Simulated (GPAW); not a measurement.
# TiZn3 (Pm-3m) in GPAW: single point with PBEsol

Aim: the single point of TiZn3 with PBEsol.

Everything below comes from runs of GPAW 26.7.0. Logs are shortened: lines on timing, memory, paths and dates and some standing lists are left out, and cuts for length are marked. The log counts tension as positive stress, the text compression.

### 1 The cell of the first run

Symmetry: Pm-3m, No. 221, cubic system. The conventional cell has a = 4.181 Å, b = 4.181 Å, c = 4.181 Å, α = 90.00°, β = 90.00°, γ = 90.00°. Zn (site symmetry 4/mmm) is surrounded by 8 Zn at 2.96 Å and 4 Ti at 2.96 Å. Ti (site symmetry m-3m) has 12 Zn at 2.96 Å as nearest neighbours.

The cell comes from a database or a generator and needn't be the stable form of this composition.

### 2 Single point, PBEsol (volume scaled by 1.25)

Contents of run.py:

```python
from ase.dft.bandgap import bandgap
from ase.io import read, write
from ase.units import Bohr, GPa
from gpaw import GPAW, PW, setup_paths
from gpaw.elf import elf_from_dft_calculation

setup_paths.insert(0, '.')

atoms = read('POSCAR')

calc = GPAW(mode=PW(600),
            xc='PBEsol',
            kpts={'size': (7, 7, 7), 'gamma': True},
            occupations={'name': 'methfessel-paxton', 'width': 0.1, 'order': 1},
            nbands=40,
            convergence={'density': 1e-05, 'energy': 1e-05},
            maxiter=150,
            txt='gpaw.txt')
atoms.calc = calc
energy = atoms.get_potential_energy()
forces = atoms.get_forces()
stress = atoms.get_stress()
calc.write('gs.gpw')
write('result.traj', atoms)
print(f'Energy: {energy:.6f} eV')
print('Forces (eV/A):')
print(forces.round(4))
print('Stress (GPa):', (stress / GPa).round(3))
print('Fermi level:', round(calc.get_fermi_level(), 4), 'eV')
print(f'Gap: {bandgap(calc)[0]:.4f} eV, direct: {bandgap(calc, direct=True)[0]:.4f} eV')

# fields on the real-space grid
write('density.cube', atoms, data=calc.get_pseudo_density() * Bohr**3)
write('potential.cube', atoms, data=calc.get_electrostatic_potential())
write('elf.cube', atoms, data=elf_from_dft_calculation(calc).data)
```

Contents of POSCAR:

```
TiZn3
1.0
    4.1805008600      0.0000000000      0.0000000000
    0.0000000000      4.1805008600      0.0000000000
    0.0000000000      0.0000000000      4.1805008600
Zn Ti
3 1
Direct
    0.5000000000      0.0000000000      0.5000000000
    0.5000000000      0.5000000000      0.0000000000
    0.0000000000      0.5000000000      0.5000000000
    0.0000000000      0.0000000000      0.0000000000
```

Potentials or basis: PAW data sets generated in the run's folder for this functional, pw.

On the command line:

```bash
gpaw-setup -f PBEsol Ti Zn
OMP_NUM_THREADS=1 python run.py
```

gpaw.txt:

```text
__  _  _
 | _ |_)|_||  |
 |__||  | ||/\| - 26.7.0

Input parameters:
  mode=PW(ecut=600.0),
  convergence={'density': 1e-05, 'energy': 1e-05},
  kpts=MonkhorstPack(size=(7, 7, 7), gamma=True),
  maxiter=150,
  nbands=40,
  occupations=Occupations(name='methfessel-paxton', width=0.1, order=1),
  xc=XC(name='PBEsol')

Diagonalizing LCAO Hamiltonian
Converting LCAO to pw mode
    .---------.
   /|         |
  / |         |
 *  |         |
 | Zn         |
 |  .-Zn------.
 | /    Zn   /
 |/         /
 Ti--------*

Atoms  # Å, Bohr magnetons
|   | symbol |        x |        y |        z |    initial magnetic moments |
|---|--------|----------|----------|----------|-----------------------------|
| 0 |     Zn | 2.090250 | 0.000000 | 2.090250 | ( 0.0000,  0.0000,  0.0000) |
| 1 |     Zn | 2.090250 | 2.090250 | 0.000000 | ( 0.0000,  0.0000,  0.0000) |
| 2 |     Zn | 0.000000 | 2.090250 | 2.090250 | ( 0.0000,  0.0000,  0.0000) |
| 3 |     Ti | 0.000000 | 0.000000 | 0.000000 | ( 0.0000,  0.0000,  0.0000) |

Unit cell  # Å
| periodic |        x |        y |        z |  lengths |    angles |
|----------|----------|----------|----------|----------|-----------|
|      yes | 4.180501 | 0.000000 | 0.000000 | 4.180501 | 90.000000 |
|      yes | 0.000000 | 4.180501 | 0.000000 | 4.180501 | 90.000000 |
|      yes | 0.000000 | 0.000000 | 4.180501 | 4.180501 | 90.000000 |

Number of symmetries: 48
Symmetry operations  # r_c * U_cc + t_c -> r_c
|    | kind |            matrix            |
|----|------|------------------------------|
|  0 |  E   |  1, 0, 0,  0, 1, 0,  0, 0, 1 |
|  1 |  σ   |  1, 0, 0,  0, 1, 0,  0, 0,-1 |
|  2 |  σ   |  1, 0, 0,  0, 0, 1,  0, 1, 0 |
|  3 |  C4  |  1, 0, 0,  0, 0, 1,  0,-1, 0 |
|  4 |  C4  |  1, 0, 0,  0, 0,-1,  0, 1, 0 |
|  5 |  σ   |  1, 0, 0,  0, 0,-1,  0,-1, 0 |
|  6 |  σ   |  1, 0, 0,  0,-1, 0,  0, 0, 1 |
|  7 |  C2  |  1, 0, 0,  0,-1, 0,  0, 0,-1 |
|  8 |  σ   |  0, 1, 0,  1, 0, 0,  0, 0, 1 |
|  9 |  C2  |  0, 1, 0,  1, 0, 0,  0, 0,-1 |
| 10 |  C3  |  0, 1, 0,  0, 0, 1,  1, 0, 0 |
| 11 |  S6  |  0, 1, 0,  0, 0, 1, -1, 0, 0 |
| 12 |  S6  |  0, 1, 0,  0, 0,-1,  1, 0, 0 |
| 13 |  C3  |  0, 1, 0,  0, 0,-1, -1, 0, 0 |
| 14 |  C4  |  0, 1, 0, -1, 0, 0,  0, 0, 1 |
| 15 |  S4  |  0, 1, 0, -1, 0, 0,  0, 0,-1 |
| 16 |  C3  |  0, 0, 1,  1, 0, 0,  0, 1, 0 |
| 17 |  S6  |  0, 0, 1,  1, 0, 0,  0,-1, 0 |
| 18 |  σ   |  0, 0, 1,  0, 1, 0,  1, 0, 0 |
| 19 |  C4  |  0, 0, 1,  0, 1, 0, -1, 0, 0 |
| 20 |  C2  |  0, 0, 1,  0,-1, 0,  1, 0, 0 |
| 21 |  S4  |  0, 0, 1,  0,-1, 0, -1, 0, 0 |
| 22 |  S6  |  0, 0, 1, -1, 0, 0,  0, 1, 0 |
| 23 |  C3  |  0, 0, 1, -1, 0, 0,  0,-1, 0 |
| 24 |  S6  |  0, 0,-1,  1, 0, 0,  0, 1, 0 |
| 25 |  C3  |  0, 0,-1,  1, 0, 0,  0,-1, 0 |
| 26 |  C4  |  0, 0,-1,  0, 1, 0,  1, 0, 0 |
| 27 |  σ   |  0, 0,-1,  0, 1, 0, -1, 0, 0 |
| 28 |  S4  |  0, 0,-1,  0,-1, 0,  1, 0, 0 |
| 29 |  C2  |  0, 0,-1,  0,-1, 0, -1, 0, 0 |
| 30 |  C3  |  0, 0,-1, -1, 0, 0,  0, 1, 0 |
| 31 |  S6  |  0, 0,-1, -1, 0, 0,  0,-1, 0 |
| 32 |  C4  |  0,-1, 0,  1, 0, 0,  0, 0, 1 |
| 33 |  S4  |  0,-1, 0,  1, 0, 0,  0, 0,-1 |
| 34 |  S6  |  0,-1, 0,  0, 0, 1,  1, 0, 0 |
| 35 |  C3  |  0,-1, 0,  0, 0, 1, -1, 0, 0 |
| 36 |  C3  |  0,-1, 0,  0, 0,-1,  1, 0, 0 |
| 37 |  S6  |  0,-1, 0,  0, 0,-1, -1, 0, 0 |
| 38 |  σ   |  0,-1, 0, -1, 0, 0,  0, 0, 1 |
| 39 |  C2  |  0,-1, 0, -1, 0, 0,  0, 0,-1 |
| 40 |  σ   | -1, 0, 0,  0, 1, 0,  0, 0, 1 |
| 41 |  C2  | -1, 0, 0,  0, 1, 0,  0, 0,-1 |
[... 72 lines left out ...]
    |   3d | 10.000 |     -10.170 |    1.180 |
    |    s |        |      21.215 |    1.286 |
    |    p |        |      26.135 |    1.270 |
    |    d |        |      17.041 |    1.180 |

    Using partial waves for Zn as LCAO basis

  Ti:
    name:    Titanium
    Z:       22.0
    valence: 12
    core:    10
    charge:  0.0  # [|e|]
    compensation charges:
      type: gauss
      rc: 0.38  # [Å]
      lmax: 2
    cutoffs:
      filter: 2.23  # [Å]
      core: 1.02  # [Å]
    projectors
    | kind |    occ | energy [eV] | rcut [Å] |
    |------|--------|-------------|----------|
    |   3s |  2.000 |     -62.441 |    1.270 |
    |   4s |  2.000 |      -4.477 |    1.270 |
    |   3p |  6.000 |     -38.776 |    1.058 |
    |   4p |  0.000 |      -1.449 |    1.058 |
    |   3d |  2.000 |      -4.275 |    1.058 |
    |    d |        |      22.937 |    1.058 |

    Using partial waves for Ti as LCAO basis

Reference energy: -169665.984478  # eV

eigensolver:
  PPCG
  Converge bands: occupied
  niter=2

density mixing:
  MSR1-Mixer
  Pratt-step length: 0.05
  Maximum mixing coefficient: 0.75
  Old densities: 10
  SVD Regularization: 0.005
  Good broyden scale: 1.0
  Trust region scale: 1.0
  Backstep threshold: 4.0
  History deletion threshold: 6.0
  Fourier metric: weight=20.0, sigma=0.015

occupation numbers:
  Methfessel-Paxton:
    width: 0.1000  # eV
    order: 1

poisson solver:
  ecut: 4800.0  # eV

xc functional:
  name: PBEsol with 2 nearest neighbor stencil

convergence criteria:
- Maximum integral of absolute [dens]ity change: 1e-05 electrons / valence electron
- Maximum [total energy] change in last 3 cyles: 1e-05 eV / valence electron
- Maximum integral of absolute [eigenst]ate change: 4e-08 eV^2 / valence electron
maximum number of iterations: 150

SCF iterations
|iter     | |      energy | eigst |  dens |
|---------|-|-------------|-------|-------|
|iter:   1| |  -12.614840 | +0.22 |       |
|iter:   2| |  -12.455108 | -1.63 | -1.38 |
|iter:   3| |  -12.108385 | -1.42 | -1.44 |
|iter:   4| |  -12.040801 | -2.46 | -1.71 |
|iter:   5| |  -12.039189 | -3.34 | -1.99 |
|iter:   6| |  -12.040000 | -2.93 | -2.26 |
|iter:   7| |  -12.040163 | -3.98 | -2.93 |
|iter:   8| |  -12.040174c| -6.10 | -3.84 |
|iter:   9| |  -12.040177c| -6.52 | -4.16 |
|iter:  10| |  -12.040177c| -8.26c| -5.16c|

Converged in 10 steps
Energy contributions relative to reference atoms: (reference = -169665.984478)

Energy contributions:
  Kinetic:         -20.332927
  Coulomb:          20.513398
  Zero:             -0.117040
  External:          0.000000
  Xc:              -12.102913
  Entropy:          -0.001042
  Spinorbit:         0.000000
  ----------------------------
  Free energy:     -12.040524
  Extrapolated:    -12.040177

dipole moment: (-21.339010, -21.339010, -21.339010)  # |e|*Ang

Fermi level: 5.202
Eigenvalues  # (at kpt = [0.000, 0.000, 0.000])
| band index |      eig [eV] | occ [0-2] |
|------------|---------------|-----------|
|          0 |       -51.773 |     2.000 |
|        ... |               |           |
|         14 |        -1.219 |     2.000 |
|         15 |        -1.219 |     2.000 |
|         16 |        -1.071 |     2.000 |
|         17 |        -1.028 |     2.000 |
|         18 |        -1.028 |     2.000 |
|         19 |        -1.028 |     2.000 |
[... 8 lines left out ...]
|         28 |         9.106 |     0.000 |
|         29 |         9.106 |     0.000 |
|        ... |               |           |
|         39 |        23.086 |     0.000 |

No gap
No difference between direct/indirect transitions

Forces  # eV/Ang
|       x |       y |       z |
|---------|---------|---------|
| 0.00000 | 0.00000 | 0.00000 |  # Zn   0
| 0.00000 | 0.00000 | 0.00000 |  # Zn   1
| 0.00000 | 0.00000 | 0.00000 |  # Zn   2
| 0.00000 | 0.00000 | 0.00000 |  # Ti   3

Stress tensor  # eV/Ang^3
|        x |        y |        z |
|----------|----------|----------|
| 0.100196 | 0.000000 | 0.000000 |
| 0.000000 | 0.100196 | 0.000000 |
| 0.000000 | 0.000000 | 0.100196 |

# Writing to gs.gpw (mode='')
```

stdout:

```text
Energy: -12.040177 eV
Forces (eV/A):
[[0. 0. 0.]
 [0. 0. 0.]
 [0. 0. 0.]
 [0. 0. 0.]]
Stress (GPa): [16.053 16.053 16.053  0.     0.     0.   ]
Fermi level: 5.2022 eV
Gap: 0.0000 eV, direct: 0.0000 eV
```

Run time: 42 s. Hardware: 1 thread of Arm Neoverse V1, shared host; peak memory 0.19 GiB.

Results:

| Property | Result |
| --- | --- |
| Free energy | -12.0405 eV |
| Pressure | -16.1 GPa |
| Band gap on the k mesh | none (metal or under the smearing width) |

Caveat: this smearing can pin the Fermi level at a band edge; so large a pressure means that the cell lies far from this level's equilibrium, or that cutoff or potentials fall short.
